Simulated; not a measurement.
# Hf (P6/mmm): settings compared, part 2 of 2

The steps go on from the part before.

## Step 10: Band structure, PBEsol, spin-orbit coupling, no magnetisation

Input file input.yaml:

```yaml
crystal:
  lattice:
    - [4.962329544, 0.0, 0.0]
    - [-2.481164772, 4.297503447, 0.0]
    - [0.0, 0.0, 3.08623225]
  atoms:
    - { symbol: Hf, position: [0.0, 0.0, 0.0] }
    - { symbol: Hf, position: [0.3333333333, 0.6666666667, 0.5] }
    - { symbol: Hf, position: [0.6666666667, 0.3333333333, 0.5] }
hamiltonian:
  xc: pbesol
  pseudopotentials: { kind: paw_fr }
magnetization:
  noncollinear: true
  spin_orbit: true
kpoints:
  mp_grid: { grid: [6, 6, 9] }
  band_path:
    path:
      - [[0.0, 0.0, 0.0], [0.5, 0.0, 0.0], [0.3333333333, 0.3333333333, 0.0], [0.0, 0.0, 0.0], [0.0, 0.0, 0.5], [0.5, 0.0, 0.5], [0.3333333333, 0.3333333333, 0.5], [0.0, 0.0, 0.5]]
      - [[0.5, 0.0, 0.5], [0.5, 0.0, 0.0]]
      - [[0.3333333333, 0.3333333333, 0.0], [0.3333333333, 0.3333333333, 0.5]]
    npoints: 14
scf:
  occupations: { method: fermi_dirac, width: 0.05 }
  n_extra_bands: 7
output:
  forces: true
  stress: true
  eigenvalues: true
  fatbands: false
  write_density: true
  write_potential: true
  elf: true
  volumetric_format: npy
```

Potentials or basis: built-in PAW.

Run with:

```
$ dft run input.yaml --threads 2 --pin off --max-ram 5632MiB --backend cpu --events-out ev --progress --plain --runs-dir out
```

Log:

```text
Warning: RAYON_NUM_THREADS=2 ignored (pool sized by the plan → 2); use --threads N
scf.n_extra_bands = 7 over 78 filled bands (N_el = 78.0): the run solves 85 bands
Engine: dft, aarch64-unknown-linux-gnu
Pseudopotentials: kind: paw_fr
Pseudopotential: Hf, paw_fr, valence charge 26, recommended cutoff 420 eV (normal), Hf.paw#standard-fr
Functional definition: PBEsol
  exchange = pbesol_x
  correlation = pbesol_c
non-collinear run that drives no moment, with spin-orbit: no starting moment large enough to seed its density (crystal.atoms[].spin), no starting occupations that ask for one, no magnetisation constraint and no magnetic field, so the semilocal B_xc is pinned to zero
Crystal: 3 atoms, lattice volume = 65.816 Å³
Basis set: ecut = 420 eV, 1301 PW (Γ), exchange–correlation on 72×72×48 points (8 copies of the dense FFT grid, shifted against one another)
Bands: 85, of which v1, the nominal top of the filled ones, is band 78 counted from 1 (77 counted from 0)
Symmetry: 24 space group operations + 24 with time reversal
Magnetic group: BNS 191.234 (UNI 1464), of the structure as read, at distance tolerance 4.0e-5 Å
k-points: 35 of 324
Projection manifold: j_resolved (fully-relativistic pseudo-atomic orbitals)
Non-local potential: Hf, projectors of the file, l = 0: 3, l = 1: 4, l = 2: 4, l = 3: 6
PAW form: soft (Blöchl's): semilocal exchange-correlation on the pseudo side does not see the compensation charge
PAW frozen core: Hf, regenerated for the run's functional, and the local potential with it (the file was generated under x = pbe(κ = 0.804, μ = 0.2195149727645171), c = pbe(β = 0.06672455060314922))
PAW one-centre angular grid: Hf, 590 points (default); XC on 64 Gauss nodes
Initial density: superposition of atomic densities (chi_scale 0.1, normalization cell)
Initial wavefunctions: pseudopotential atomic-orbital guess
Functional: x = pbesol(κ = 0.804, μ = 0.12345679012345678), c = pbesol(β = 0.046)
SCF iter   1: F=—  HF=-46849.058088 eV  |F-HF|=—  |Δ(HF+E_count)|=         —  Δρ=3.65e-2  dr2=1.16e0  dr2_m=0.00e0 (ungated)  ethr=3.10e-3  |M|=0.00e0 ∫|m|=0.00e0 μB  |m|>n=0.0e0 m-floor=0.0e0 τ_xc=0.0e0  β_m=0.30  ⟨swp⟩=5.6  Hψ=12147  notcnv=0
preconditioner: auto → Kerker (q_TF=auto, 2.807 Å⁻¹)  [metal: Δε(μ)=0.023 eV  Ē_g=15.048 eV  σ=0.050 eV  W_gap=0.11  n_scr=26 (ndim 8)  ℏωp=38.8 eV  f_vac=0.000  D(μ)=3.00/eV (n_scr^D=26)]
spin=Noncollinear: Kerker preconditioning applied to the charge; magnetization (m_x, m_y, m_z) channels mix plain (no charge-response kernel on spin).
[... 9 lines left out ...]
the search or the solves at the SCF's close seem to have found levels that the self-consistency loop had missed (the run counts 1). By its estimate they hold under 1e-12 electrons; where the run keeps them, the occupations were computed again with them
SCF 1 converged in 10 iterations: F = -46848.616435 eV  dr2 = 5.49e-9
NSCF: frozen V_eff on 129 k-points
SCF converged after 10 iterations
Magnetization: |M| = 0.0000 μB,  M = (+0.0000, +0.0000, +0.0000) μB
Absolute magnetization: 0.0000 μB (∫|m|)
  site 0: m = (+0.0000, +0.0000, +0.0000) μB, |m| = 0.0000 μB  (R = 1.27 Å)
  site 1: m = (+0.0000, +0.0000, +0.0000) μB, |m| = 0.0000 μB  (R = 1.18 Å)
  site 2: m = (+0.0000, +0.0000, +0.0000) μB, |m| = 0.0000 μB  (R = 1.18 Å)
Free energy (F): -46848.616435 eV
Harris-Foulkes:  -46848.616435 eV  (|F-HF|=2.77e-9)
Internal energy: -46848.592431 eV  (E = F + TS)
E sigma→0 (E₀):  -46848.604433 eV
Entropy (-TS):   -0.024005 eV (-8.002 meV/atom)
Fermi energy:    19.947812 eV
--- Per-component energies (eV) ---
  E_band       = 129.209878
  E_kinetic    = 1275.358143
  E_local      = -15119.278848  (includes V_loc(G=0)·N_el)
  E_nonlocal   = -3720.214135
  E_hartree    = 7116.907811
  E_xc         = -892.506897
  E_vxc        = -797.986025  (∫ρ·V_xc dr)
  E_paw        = -20476.302134  (= ΣΔE_a)
  E_vpaw       = 4257.516737  (= ΣTr[D̂ρ^β])
  E_aug_tail   = -0.000004  (compensation charges beyond the density's cutoff)
  E_ewald      = -15036.324385
  E_core_change = 3.768019  (= ΣΔE_core)
  E_smearing   = -0.024005  (= −TS)
  E_closure    = 0.000000  (closes the sum)
  Σ components = -46848.616435   (vs F -46848.616435, Δ=0.00e0)
--- Forces (eV/Å), atoms counted from 1 ---
  atom   1  Hf     0.00000000     0.00000000     0.00000000
  atom   2  Hf     0.00000000     0.00000000     0.00000000
  atom   3  Hf    -0.00000000    -0.00000000     0.00000000
  max |Σ_I F_I| component: 9.25e-18 eV/Å
--- Stress (GPa, compression-positive) ---
       -3.027303      -0.000000       0.000000
       -0.000000      -3.027303       0.000000
        0.000000       0.000000      -2.750561
  P = ⅓ Tr σ = -2.9351 GPa (-29.351 kbar)
--- Band table (eV; the first three rows and the last of 35) ---
  k-point 0: bands = ["-41.7660", "-41.7660", "-41.4940", "-41.4940", "-41.3876", "-41.3876", "-16.0906", "-16.0906", "-15.9223", "-15.9223", "-15.6149", "-15.6149", "-8.5561", "-8.5561", "-8.5171", "-8.5171", "-8.1935", "-8.1935", "-7.9647", "-7.9647", "-7.7341", "-7.7341", "-7.6189", "-7.6189", "7.2843", "7.2843", "7.3246", "7.3246", "7.3385", "7.3385", "7.6098", "7.6098", "7.6098", "7.6098", "7.6101", "7.6101", "7.6140", "7.6140", "7.6167", "7.6167", "7.6194", "7.6194", "9.0207", "9.0207", "9.0634", "9.0634", "9.0638", "9.0638", "9.0900", "9.0900", "9.3297", "9.3297", "9.3405", "9.3405", "9.3415", "9.3415", "9.3551", "9.3551", "9.3580", "9.3580", "9.3682", "9.3682", "9.3828", "9.3828", "9.3879", "9.3879", "12.7533", "12.7533", "17.4560", "17.4560", "19.1189", "19.1189", "19.1232", "19.1232", "19.3445", "19.3445", "19.5158", "19.5158", "19.5693", "19.5693", "21.0511", "21.0511", "21.8690", "21.8690", "22.3336"]
  k-point 1: bands = ["-41.7623", "-41.7623", "-41.4909", "-41.4909", "-41.3843", "-41.3843", "-16.0969", "-16.0969", "-15.9302", "-15.9302", "-15.6299", "-15.6299", "-8.5456", "-8.5456", "-8.4983", "-8.4983", "-8.2366", "-8.2366", "-8.0128", "-8.0128", "-7.7971", "-7.7971", "-7.6225", "-7.6225", "7.2845", "7.2845", "7.3249", "7.3249", "7.3379", "7.3379", "7.6094", "7.6094", "7.6101", "7.6101", "7.6103", "7.6103", "7.6131", "7.6131", "7.6168", "7.6168", "7.6195", "7.6195", "9.0211", "9.0211", "9.0627", "9.0627", "9.0664", "9.0664", "9.0873", "9.0873", "9.3327", "9.3327", "9.3395", "9.3395", "9.3411", "9.3411", "9.3553", "9.3553", "9.3575", "9.3575", "9.3653", "9.3653", "9.3824", "9.3824", "9.3873", "9.3873", "13.0517", "13.0517", "17.7745", "17.7745", "18.8929", "18.8929", "18.9985", "18.9985", "19.2237", "19.2237", "19.3926", "19.3926", "19.8410", "19.8410", "21.3633", "21.3633", "21.7766", "21.7766", "22.0744"]
  k-point 2: bands = ["-41.7529", "-41.7529", "-41.4832", "-41.4832", "-41.3760", "-41.3760", "-16.1132", "-16.1132", "-15.9505", "-15.9505", "-15.6684", "-15.6684", "-8.5190", "-8.5190", "-8.4492", "-8.4492", "-8.3409", "-8.3409", "-8.1316", "-8.1316", "-7.9538", "-7.9538", "-7.6333", "-7.6333", "7.2847", "7.2847", "7.3259", "7.3259", "7.3369", "7.3369", "7.6091", "7.6091", "7.6102", "7.6102", "7.6112", "7.6112", "7.6115", "7.6115", "7.6170", "7.6170", "7.6195", "7.6195", "9.0220", "9.0220", "9.0597", "9.0597", "9.0742", "9.0742", "9.0814", "9.0814", "9.3370", "9.3370", "9.3399", "9.3399", "9.3408", "9.3408", "9.3494", "9.3494", "9.3591", "9.3591", "9.3638", "9.3638", "9.3814", "9.3814", "9.3859", "9.3859", "13.8803", "13.8803", "18.3617", "18.3617", "18.3750", "18.3750", "18.5533", "18.5533", "18.7799", "18.7799", "18.9545", "18.9545", "21.2053", "21.2053", "21.7333", "21.7333", "21.9062", "21.9062", "21.9830"]
  k-point 34: bands = ["-41.7351", "-41.7351", "-41.4147", "-41.4147", "-41.4147", "-41.4147", "-16.1465", "-16.1465", "-15.8744", "-15.8744", "-15.8654", "-15.8654", "-8.5973", "-8.5973", "-8.4845", "-8.4845", "-8.4278", "-8.4278", "-8.1592", "-8.1592", "-8.0750", "-8.0750", "-7.8240", "-7.8240", "7.2836", "7.2836", "7.3259", "7.3259", "7.3368", "7.3368", "7.6090", "7.6090", "7.6090", "7.6090", "7.6109", "7.6109", "7.6132", "7.6132", "7.6172", "7.6172", "7.6211", "7.6211", "9.0215", "9.0215", "9.0523", "9.0523", "9.0744", "9.0744", "9.0880", "9.0880", "9.3322", "9.3322", "9.3456", "9.3456", "9.3476", "9.3476", "9.3541", "9.3541", "9.3577", "9.3577", "9.3684", "9.3684", "9.3734", "9.3734", "9.3774", "9.3774", "16.5957", "16.5957", "17.8029", "17.8029", "17.9571", "17.9571", "18.7416", "18.7416", "18.8696", "18.8696", "18.8978", "18.8978", "20.4192", "20.4192", "20.5284", "20.5284", "21.3423", "21.3423", "21.4282"]
```

Wall time 2.1 min (2 threads of Arm Neoverse V2, shared host); peak memory 1 GiB.

Results:

```
Free energy            : -46848.6164 eV
Pressure               : -2.9 GPa
Band gap on the k mesh : none (metal or under the smearing width)
```

Levels at the corners of the path, in eV from the Fermi level:
```tsv
point	band 74	band 75	band 76	band 77	band 78	band 79	band 80	band 81	band 82	band 83
Γ	-0.82	-0.60	-0.60	-0.43	-0.43	-0.38	-0.38	1.10	1.10	1.92
M	-0.44	-0.40	-0.40	-0.33	-0.33	0.20	0.20	0.86	0.86	1.06
K	-0.31	-0.23	-0.23	-0.11	-0.11	0.25	0.25	0.44	0.44	0.58
Γ	-0.82	-0.60	-0.60	-0.43	-0.43	-0.38	-0.38	1.10	1.10	1.92
A	-2.27	-1.84	-1.84	-1.80	-1.80	1.20	1.20	1.56	1.56	1.98
L	-1.37	-0.76	-0.76	-0.69	-0.69	0.51	0.51	0.59	0.59	1.11
H	-1.28	-1.12	-1.12	-1.04	-1.04	0.63	0.63	0.87	0.87	1.09
A	-2.27	-1.84	-1.84	-1.80	-1.80	1.20	1.20	1.56	1.56	1.98
L	-1.37	-0.76	-0.76	-0.69	-0.69	0.51	0.51	0.59	0.59	1.11
M	-0.44	-0.40	-0.40	-0.33	-0.33	0.20	0.20	0.86	0.86	1.06
K	-0.31	-0.23	-0.23	-0.11	-0.11	0.25	0.25	0.44	0.44	0.58
H	-1.28	-1.12	-1.12	-1.04	-1.04	0.63	0.63	0.87	0.87	1.09
```

Caveat: the PAW data sets come from PBE, with cores solved anew for the run's functional, which leaves a small shift of forces and pressure.
